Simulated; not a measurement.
HfS: do energies and stresses tell the same story?

Computed with DFT PBEsol, scalar-relativistic, plane waves, PAW.

Cutoff 420 eV; k points 12×12×12 on the computed 2-atom cell (Γ-centred); Gaussian smearing, width 0.10 eV; no spin polarisation.

Relaxed cell: P-6m2, a = 3.358 Å, b = 3.358 Å, c = 3.407 Å, α = 90.00°, β = 90.00°, γ = 120.00°, 2 atoms in the primitive cell. Whether it is the stable form of this composition wasn't checked.

Energies at zero smearing and pressures from the stress tensor, at volumes with shape and atoms relaxed:
```tsv
V (Å³/atom)	E − E(first) (meV/atom)	P (GPa)
15.644	0.00	11.48
16.143	-25.94	5.29
16.642	-33.98	-0.01
17.141	-26.72	-4.54
17.641	-6.37	-8.42
```

Question: Check P = −dE/dV between neighbouring volumes, and get the bulk modulus from the pressures alone.

Answer: With 1 eV/Å³ = 160.2 GPa:
```
middle V (Å³/atom)  −ΔE/ΔV (GPa) mean P (GPa)
            15.893         8.323         8.388
            16.392         2.582         2.644
            16.892        -2.330        -2.273
            17.391        -6.530        -6.479
```

The two differ by 0.06 GPa at most. The mean of two end pressures misses the average over a step by about ΔV² P″/12, up to 0.08 GPa here; with that taken off 0.01 GPa remains. Around V = 16.642 Å³/atom, the two neighbours give B = −V ΔP/ΔV = 16.642 × 9.83 / 0.999 = 163.9 GPa, against B0 = 163.3 GPa from the Birch–Murnaghan fit of the energies.

Spin–orbit coupling is left out, which can shift energies with elements as heavy as these.

Wall times with 2 atoms in the input, where recorded: PBEsol fixed-volume relaxation (4 runs), 31 to 33 s each on one thread of Arm Neoverse V2; PBEsol single point, 40 s on one thread of Arm Neoverse V2; PBEsol cell relaxation, 46 s on one thread of Arm Neoverse V1. This isn't a like-for-like benchmark. The hosts were shared, and the program was a development build.
